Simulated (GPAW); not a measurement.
# ZnS (Wurtzite-2H) (P6_3mc) in GPAW: further runs

Aim: see how the results for ZnS (Wurtzite-2H) move with the level of theory and the settings. Levels: revPBE+D4, SCAN. Tasks: relaxation of cell and atoms.

Program: GPAW 26.7.0. These are calculated values, not measurements. Logs are shortened: lines on timing, memory, paths and dates and some standing lists are left out, and cuts for length are marked. The log counts tension as positive stress, the text compression.

## (1) Starting point

The structure is hexagonal, space group P6_3mc (No. 186). The conventional cell has a = 3.811 Å, b = 3.811 Å, c = 6.234 Å, α = 90.00°, β = 90.00°, γ = 120.00°. Zn (site symmetry 3m) has 4 S at 2.31 to 2.40 Å as nearest neighbours. S (site symmetry 3m) is surrounded by 4 Zn at 2.31 to 2.40 Å.

## (2) Relaxation of cell and atoms, revPBE+D4, target pressure 2 GPa, at which the enthalpy is minimised

Input file run.py:

```python
from ase.calculators.mixing import SumCalculator
from ase.filters import FrechetCellFilter
from ase.io import read, write
from ase.optimize import FIRE
from ase.units import GPa
from dftd4.ase import DFTD4
from gpaw import GPAW, PW

atoms = read('POSCAR')

calc = GPAW(mode=PW(600),
            xc='revPBE',
            kpts={'size': (6, 6, 3), 'gamma': True},
            occupations={'name': 'fermi-dirac', 'width': 0.05},
            nbands=31,
            convergence={'density': 1e-05, 'energy': 1e-05},
            maxiter=150,
            txt='gpaw.txt')
atoms.calc = SumCalculator([calc, DFTD4(method='revpbe')])
opt = FIRE(FrechetCellFilter(atoms, scalar_pressure=2 * GPa), trajectory='relax.traj', logfile='-')
done = opt.run(fmax=0.01, steps=60)
calc.write('gs.gpw')
write('result.traj', atoms)
print('Converged:', done)
print('Cell:', atoms.cell.cellpar().round(4))
print('Volume:', round(atoms.get_volume(), 4))
print(atoms.get_scaled_positions().round(5))
```

Input file POSCAR:

```
ZnS
1.0
    3.8110000000      0.0000000000      0.0000000000
   -1.9055000000      3.3004228138      0.0000000000
    0.0000000000      0.0000000000      6.2340000000
Zn S
2 2
Direct
    0.6666666667      0.3333333333      0.5000000000
    0.3333333333      0.6666666667      0.0000000000
    0.6666666667      0.3333333333      0.8850000000
    0.3333333333      0.6666666667      0.3850000000
```

Potentials or basis: the program's PAW data sets (release 1.2.1) made for this functional, pw.

Launch:

```sh
$ OMP_NUM_THREADS=1 python run.py
```

gpaw.txt:

```text
__  _  _
 | _ |_)|_||  |
 |__||  | ||/\| - 26.7.0

Input parameters:
  mode=PW(ecut=600.0),
  convergence={'density': 1e-05, 'energy': 1e-05},
  kpts=MonkhorstPack(size=(6, 6, 3), gamma=True),
  maxiter=150,
  nbands=31,
  occupations=Occupations(name='fermi-dirac', width=0.05),
  xc=XC(name='revPBE')

Diagonalizing LCAO Hamiltonian
Converting LCAO to pw mode

            S

            Zn
        S

        Zn

Atoms  # Å, Bohr magnetons
|   | symbol |         x |        y |        z |    initial magnetic moments |
|---|--------|-----------|----------|----------|-----------------------------|
| 0 |     Zn |  1.905500 | 1.100141 | 3.117000 | ( 0.0000,  0.0000,  0.0000) |
| 1 |     Zn | -0.000000 | 2.200282 | 0.000000 | ( 0.0000,  0.0000,  0.0000) |
| 2 |      S |  1.905500 | 1.100141 | 5.517090 | ( 0.0000,  0.0000,  0.0000) |
| 3 |      S | -0.000000 | 2.200282 | 2.400090 | ( 0.0000,  0.0000,  0.0000) |

Unit cell  # Å
| periodic |         x |        y |        z |  lengths |     angles |
|----------|-----------|----------|----------|----------|------------|
|      yes |  3.811000 | 0.000000 | 0.000000 | 3.811000 |  90.000000 |
|      yes | -1.905500 | 3.300423 | 0.000000 | 3.811000 |  90.000000 |
|      yes |  0.000000 | 0.000000 | 6.234000 | 6.234000 | 120.000000 |

Number of symmetries: 6
Symmetry operations  # r_c * U_cc + t_c -> r_c
|   | kind |            matrix            |
|---|------|------------------------------|
| 0 |  σ   |  1, 1, 0,  0,-1, 0,  0, 0, 1 |
| 1 |  E   |  1, 0, 0,  0, 1, 0,  0, 0, 1 |
| 2 |  C3  |  0, 1, 0, -1,-1, 0,  0, 0, 1 |
| 3 |  σ   |  0,-1, 0, -1, 0, 0,  0, 0, 1 |
| 4 |  σ   | -1, 0, 0,  1, 1, 0,  0, 0, 1 |
| 5 |  C3  | -1,-1, 0,  1, 0, 0,  0, 0, 1 |
[... 194 lines left out ...]
Stress tensor  # eV/Ang^3
|         x |         y |         z |
|-----------|-----------|-----------|
| -0.032782 |  0.000000 |  0.000000 |
|  0.000000 | -0.032782 |  0.000000 |
|  0.000000 |  0.000000 | -0.018211 |

Forces  # eV/Ang
|       x |       y |        z |
|---------|---------|----------|
| 0.00000 | 0.00000 |  0.33808 |  # Zn   0
| 0.00000 | 0.00000 |  0.33806 |  # Zn   1
| 0.00000 | 0.00000 | -0.33808 |  # S    2
| 0.00000 | 0.00000 | -0.33801 |  # S    3

Interpolating wave functions to new cell

            S

            Zn
        S
[... 219 lines left out ...]
Stress tensor  # eV/Ang^3
|         x |         y |         z |
|-----------|-----------|-----------|
| -0.033315 | -0.000000 |  0.000000 |
| -0.000000 | -0.033315 | -0.000000 |
|  0.000000 | -0.000000 | -0.020681 |

Forces  # eV/Ang
|       x |        y |        z |
|---------|----------|----------|
| 0.00000 | -0.00000 |  0.30577 |  # Zn   0
| 0.00000 |  0.00000 |  0.30577 |  # Zn   1
| 0.00000 | -0.00000 | -0.30557 |  # S    2
| 0.00000 |  0.00000 | -0.30545 |  # S    3

Interpolating wave functions to new cell

           S

           Zn
        S
[... 226 lines left out ...]
Forces  # eV/Ang
|        x |        y |        z |
|----------|----------|----------|
|  0.00000 |  0.00000 |  0.23872 |  # Zn   0
| -0.00000 | -0.00000 |  0.23873 |  # Zn   1
|  0.00000 |  0.00000 | -0.23819 |  # S    2
|  0.00000 |  0.00000 | -0.23827 |  # S    3

Diagonalizing LCAO Hamiltonian
Converting LCAO to pw mode

           S

           Zn
        S

        Zn

Atoms  # Å, Bohr magnetons
|   | symbol |         x |        y |        z |    initial magnetic moments |
|---|--------|-----------|----------|----------|-----------------------------|
| 0 |     Zn |  1.898101 | 1.095869 | 3.111938 | ( 0.0000,  0.0000,  0.0000) |
| 1 |     Zn | -0.000000 | 2.191738 | 0.018550 | ( 0.0000,  0.0000,  0.0000) |
| 2 |      S |  1.898101 | 1.095869 | 5.456756 | ( 0.0000,  0.0000,  0.0000) |
| 3 |      S | -0.000000 | 2.191738 | 2.363372 | ( 0.0000,  0.0000,  0.0000) |
[... 451 lines left out ...]
Forces  # eV/Ang
|        x |        y |        z |
|----------|----------|----------|
|  0.00000 | -0.00000 | -0.00157 |  # Zn   0
| -0.00000 |  0.00000 | -0.00164 |  # Zn   1
|  0.00000 | -0.00000 |  0.00152 |  # S    2
| -0.00000 |  0.00000 |  0.00173 |  # S    3

Interpolating wave functions to new cell

           S

        S  Zn

        Zn

Atoms  # Å, Bohr magnetons
|   | symbol |         x |        y |        z |    initial magnetic moments |
|---|--------|-----------|----------|----------|-----------------------------|
| 0 |     Zn |  1.887053 | 1.089490 | 3.104636 | ( 0.0000,  0.0000,  0.0000) |
| 1 |     Zn | -0.000000 | 2.178981 | 0.037212 | ( 0.0000,  0.0000,  0.0000) |
| 2 |      S |  1.887053 | 1.089490 | 5.392102 | ( 0.0000,  0.0000,  0.0000) |
| 3 |      S | -0.000000 | 2.178981 | 2.324735 | ( 0.0000,  0.0000,  0.0000) |
[... 213 lines left out ...]
Forces  # eV/Ang
|        x |        y |        z |
|----------|----------|----------|
| -0.00000 |  0.00000 | -0.14068 |  # Zn   0
|  0.00000 | -0.00000 | -0.14002 |  # Zn   1
|  0.00000 | -0.00000 |  0.14131 |  # S    2
| -0.00000 |  0.00000 |  0.13958 |  # S    3

Interpolating wave functions to new cell

           S

        S  Zn

        Zn

Atoms  # Å, Bohr magnetons
|   | symbol |         x |        y |        z |    initial magnetic moments |
|---|--------|-----------|----------|----------|-----------------------------|
| 0 |     Zn |  1.886904 | 1.089405 | 3.104581 | ( 0.0000,  0.0000,  0.0000) |
| 1 |     Zn | -0.000000 | 2.178810 | 0.036891 | ( 0.0000,  0.0000,  0.0000) |
| 2 |      S |  1.886905 | 1.089405 | 5.392902 | ( 0.0000,  0.0000,  0.0000) |
| 3 |      S | -0.000000 | 2.178810 | 2.325262 | ( 0.0000,  0.0000,  0.0000) |
[... 210 lines left out ...]
Forces  # eV/Ang
|        x |        y |        z |
|----------|----------|----------|
| -0.00000 |  0.00000 | -0.13405 |  # Zn   0
|  0.00000 | -0.00000 | -0.13363 |  # Zn   1
|  0.00000 | -0.00000 |  0.13433 |  # S    2
| -0.00000 |  0.00000 |  0.13333 |  # S    3

Interpolating wave functions to new cell

           S

        S  Zn

        Zn

Atoms  # Å, Bohr magnetons
|   | symbol |         x |        y |        z |    initial magnetic moments |
|---|--------|-----------|----------|----------|-----------------------------|
| 0 |     Zn |  1.886611 | 1.089236 | 3.104479 | ( 0.0000,  0.0000,  0.0000) |
| 1 |     Zn | -0.000000 | 2.178471 | 0.036263 | ( 0.0000,  0.0000,  0.0000) |
| 2 |      S |  1.886612 | 1.089235 | 5.394468 | ( 0.0000,  0.0000,  0.0000) |
| 3 |      S | -0.000000 | 2.178471 | 2.326293 | ( 0.0000,  0.0000,  0.0000) |
[... 210 lines left out ...]
Forces  # eV/Ang
|        x |        y |        z |
|----------|----------|----------|
| -0.00000 |  0.00000 | -0.12136 |  # Zn   0
|  0.00000 | -0.00000 | -0.12089 |  # Zn   1
|  0.00000 | -0.00000 |  0.12168 |  # S    2
| -0.00000 |  0.00000 |  0.12046 |  # S    3

Interpolating wave functions to new cell

           S

        S  Zn

        Zn

Atoms  # Å, Bohr magnetons
|   | symbol |         x |        y |        z |    initial magnetic moments |
|---|--------|-----------|----------|----------|-----------------------------|
| 0 |     Zn |  1.886180 | 1.088987 | 3.104342 | ( 0.0000,  0.0000,  0.0000) |
| 1 |     Zn | -0.000000 | 2.177974 | 0.035362 | ( 0.0000,  0.0000,  0.0000) |
| 2 |      S |  1.886181 | 1.088987 | 5.396736 | ( 0.0000,  0.0000,  0.0000) |
| 3 |      S | -0.000000 | 2.177974 | 2.327784 | ( 0.0000,  0.0000,  0.0000) |
[... 1552 lines left out ...]
convergence criteria:
- Maximum integral of absolute [dens]ity change: 1e-05 electrons / valence electron
- Maximum [total energy] change in last 3 cyles: 1e-05 eV / valence electron
- Maximum integral of absolute [eigenst]ate change: 4e-08 eV^2 / valence electron
maximum number of iterations: 150

SCF iterations
|iter     | |      energy | eigst |  dens |
|---------|-|-------------|-------|-------|
|iter:   1| |  -12.485857 | -5.76 |       |
|iter:   2| |  -12.485857 | -7.59c| -4.47 |
|iter:   3| |  -12.485858c| -7.64c| -4.50 |
|iter:   4| |  -12.485858c| -8.85c| -5.15c|

Converged in 4 steps
Energy contributions relative to reference atoms: (reference = -119451.774830)

Energy contributions:
  Kinetic:          28.393500
  Coulomb:         -23.487159
  Zero:              0.100735
  External:          0.000000
  Xc:              -17.492933
  Entropy:          -0.000000
  Spinorbit:         0.000000
  ----------------------------
  Free energy:     -12.485858
  Extrapolated:    -12.485858
[... 1198 lines left out ...]
Stress tensor  # eV/Ang^3
|         x |         y |         z |
|-----------|-----------|-----------|
| -0.047584 | -0.000000 | -0.000000 |
| -0.000000 | -0.047584 |  0.000000 |
| -0.000000 |  0.000000 | -0.049477 |

Forces  # eV/Ang
|        x |        y |        z |
|----------|----------|----------|
| -0.00000 |  0.00000 |  0.02535 |  # Zn   0
|  
[... cut ...]
    |
|  33 | (  0.50000000,   0.50000000,   0.33333333) | 0.01851852 |

Plane wave coefficients: 2549
Cutoff: 600.0 eV

Spin-components: 1 (collinear spins)
Bands:           31
Projectors:      22
Spin-degeneracy: 2
Datatype:        complex128
[... 1575 lines left out ...]
Forces  # eV/Ang
|        x |        y |        z |
|----------|----------|----------|
| -0.00000 |  0.00000 | -0.00170 |  # Zn   0
|  0.00000 | -0.00000 | -0.00176 |  # Zn   1
|  0.00000 | -0.00000 |  0.00184 |  # S    2
| -0.00000 |  0.00000 |  0.00190 |  # S    3

# Writing to gs.gpw (mode='')
```

Wall time 17 min (1 thread of Arm Neoverse V2, shared host); peak memory 0.31 GiB.

Results:

```
Free energy                                            : -14.8213 eV
Relaxed volume                                         : 18.83 Å³/atom
Relaxed cell                                           : a = 3.754 Å, b = 3.754 Å, c = 6.172 Å, α = 90.00°, β = 90.00°, γ = 120.00°
Space group after relaxing (to 0.05 Å)                 : P6_3mc (No. 186)
Energy change on relaxing (the enthalpy is what falls) : -3.5 meV/atom
Ionic steps                                            : 34
Pressure after relaxing                                : 2.0 GPa
Largest force after relaxing                           : 0.005 eV/Å
Band gap on the k mesh                                 : 2.50 eV, direct
Dispersion energy per atom                             : -0.586 eV
```

Forces in eV/Å, atoms in the order of the input:
```
Zn   0.000  0.000  0.005
Zn   0.000  0.000  0.004
S    0.000  0.000 -0.004
S    0.000  0.000 -0.004
```

The path:
```tsv
step	energy change (eV)	largest force (eV/Å)	pressure (GPa)	volume (Å³)
1	0.0000	0.3396	-0.92	78.41
2	-0.0059	0.3077	-0.77	78.20
3	-0.0151	0.2413	-0.44	77.79
4	-0.0227	0.1387	0.08	77.21
5	-0.0233	0.0033	0.79	76.49
6	-0.0139	0.1353	1.69	75.68
7	-0.0142	0.1284	1.69	75.67
8	-0.0146	0.1158	1.70	75.66
9	-0.0151	0.0969	1.71	75.65
10	-0.0156	0.0742	1.73	75.62
11	-0.0160	0.0481	1.76	75.60
12	-0.0161	0.0200	1.79	75.57
13	-0.0160	0.0086	1.83	75.53
14	-0.0155	0.0369	1.88	75.48
15	-0.0155	0.0368	1.88	75.48
16	-0.0155	0.0360	1.88	75.48
17	-0.0155	0.0351	1.88	75.48
18	-0.0154	0.0339	1.89	75.48
19	-0.0154	0.0325	1.89	75.48
20	-0.0154	0.0308	1.89	75.47
21	-0.0154	0.0290	1.90	75.47
22	-0.0154	0.0267	1.90	75.46
23	-0.0153	0.0239	1.91	75.46
24	-0.0153	0.0206	1.92	75.45
25	-0.0152	0.0169	1.93	75.44
26	-0.0151	0.0127	1.94	75.43
27	-0.0150	0.0080	1.95	75.41
28	-0.0149	0.0037	1.97	75.40
29	-0.0147	0.0001	1.98	75.38
30	-0.0146	0.0027	2.00	75.37
31	-0.0144	0.0037	2.02	75.35
32	-0.0143	0.0027	2.03	75.33
33	-0.0142	0.0005	2.04	75.32
34	-0.0142	0.0045	2.05	75.32
```

Final structure:
```
CELL_PARAMETERS angstrom
3.75388 0.00000 0.00000
-1.87694 3.25096 0.00000
0.00000 0.00000 6.17163
ATOMIC_POSITIONS crystal
Zn 0.66667 0.33333 0.50575
Zn 0.33333 0.66667 0.00575
S 0.66667 0.33333 0.87926
S 0.33333 0.66667 0.37926
```

Caveat: the real-space grid changes only in steps as the cell moves. Expect the measured gap to be larger: semilocal functionals such as revPBE lack the derivative discontinuity.

## (3) Relaxation of cell and atoms, SCAN

Input file run.py:

```python
from ase.filters import FrechetCellFilter
from ase.io import read, write
from ase.optimize import BFGS
from gpaw import GPAW, PW

atoms = read('ZnS.cif')

calc = GPAW(mode=PW(600),
            xc='MGGA_X_SCAN+MGGA_C_SCAN',
            kpts={'size': (6, 6, 3), 'gamma': True},
            occupations={'name': 'fermi-dirac', 'width': 0.05},
            nbands=31,
            convergence={'density': 1e-06, 'energy': 1e-06, 'eigenstates': 1e-10},
            maxiter=150,
            txt='gpaw.txt')
atoms.calc = calc
opt = BFGS(FrechetCellFilter(atoms), trajectory='relax.traj', logfile='-')
done = opt.run(fmax=0.01, steps=100)
calc.write('gs.gpw')
write('result.traj', atoms)
print('Converged:', done)
print('Cell:', atoms.cell.cellpar().round(4))
print('Volume:', round(atoms.get_volume(), 4))
print(atoms.get_scaled_positions().round(5))
```

Input file ZnS.cif:

```cif
data_ZnS
_cell_length_a 3.81100000
_cell_length_b 3.81100000
_cell_length_c 6.23400000
_cell_angle_alpha 90.00000000
_cell_angle_beta 90.00000000
_cell_angle_gamma 120.00000000
_space_group_name_H-M_alt 'P6_3mc'
_space_group_name_Hall 'P 6c -2c'
_space_group_IT_number 186
loop_
_space_group_symop_operation_xyz
'x,y,z'
'x-y,x,z+1/2'
'-y,x-y,z'
'-x,-y,z+1/2'
'-x+y,-x,z'
'y,-x+y,z+1/2'
'y,x,z+1/2'
'x,x-y,z'
'x-y,-y,z+1/2'
'-y,-x,z'
'-x,-x+y,z+1/2'
'-x+y,y,z'
loop_
_atom_site_label
_atom_site_type_symbol
_atom_site_symmetry_multiplicity
_atom_site_Wyckoff_symbol
_atom_site_fract_x
_atom_site_fract_y
_atom_site_fract_z
_atom_site_occupancy
Zn1 Zn 2 b 0.6666666667 0.3333333333 0.5000000000 1
S1 S 2 b 0.6666666667 0.3333333333 0.8850000000 1
```

Potentials or basis: GPAW PAW data sets (gpaw-data 1.2.1), pw.

Launch:

```sh
$ OMP_NUM_THREADS=1 python run.py
```

Run time: 30 min. Hardware: 1 thread of Arm Neoverse V1, shared host; peak memory 1.2 GiB.

Results (log left out):

| Quantity | Value |
| --- | --- |
| Free energy | -47.7393 eV |
| Relaxed volume | 19.39 Å³/atom |
| Relaxed cell | a = 3.792 Å, b = 3.792 Å, c = 6.227 Å, α = 90.00°, β = 90.00°, γ = 120.00° |
| Space group after relaxing (to 0.05 Å) | P6_3mc (No. 186) |
| Energy gained by relaxing | 6.0 meV/atom |
| Ionic steps | 13 |
| Pressure after relaxing | 0.0 GPa |
| Largest force after relaxing | 0.005 eV/Å |
| Band gap on the k mesh | 2.76 eV, direct |

Forces in eV/Å, atoms in the order of the input:
```
Zn   0.000  0.000 -0.003
Zn   0.000  0.000 -0.003
S    0.000  0.000 -0.005
S    0.000  0.000 -0.005
```

Step by step:
```
step  energy change (eV)  largest force (eV/Å)  pressure (GPa)  volume (Å³)
   1              0.0000                0.3195           -0.70        78.41
   2             -0.0061                0.2786           -0.68        78.34
   3             -0.0215                0.0833           -0.25        77.81
   4             -0.0226                0.0243           -0.35        77.89
   5             -0.0228                0.0136           -0.30        77.84
   6             -0.0234                0.0207           -0.05        77.60
   7             -0.0236                0.0175            0.10        77.44
   8             -0.0237                0.0061            0.18        77.37
   9             -0.0238                0.0132            0.17        77.38
  10             -0.0239                0.0196            0.12        77.42
  11             -0.0240                0.0191            0.05        77.49
  12             -0.0240                0.0113            0.00        77.54
  13             -0.0241                0.0051           -0.01        77.54
```

Final structure:
```
Zn S
1.0
     3.79196    0.00000    0.00000
    -1.89598    3.28393    0.00000
     0.00000    0.00000    6.22714
Zn S
2 2
Direct
  0.66667 0.33333 0.50511
  0.33333 0.66667 0.00511
  0.66667 0.33333 0.87907
  0.33333 0.66667 0.37906
```

Levels at points of the mesh, in eV from the valence-band top:
```
           k point  band 14  band 15  band 16  band 17  band 18  band 19  band 20  band 21  band 22  band 23
(0.00, 0.00, 0.00)    -0.94    -0.94    -0.09     0.00     0.00     2.76     3.59     6.74     6.74     7.00
(0.50, 0.50, 0.00)    -4.24    -3.42    -2.36    -1.76    -0.93     4.00     4.75     5.41     7.32     7.97
```

Caveat: the real-space grid changes only in steps as the cell moves; the PAW data sets were made with another functional, which shifts forces and pressure a little.
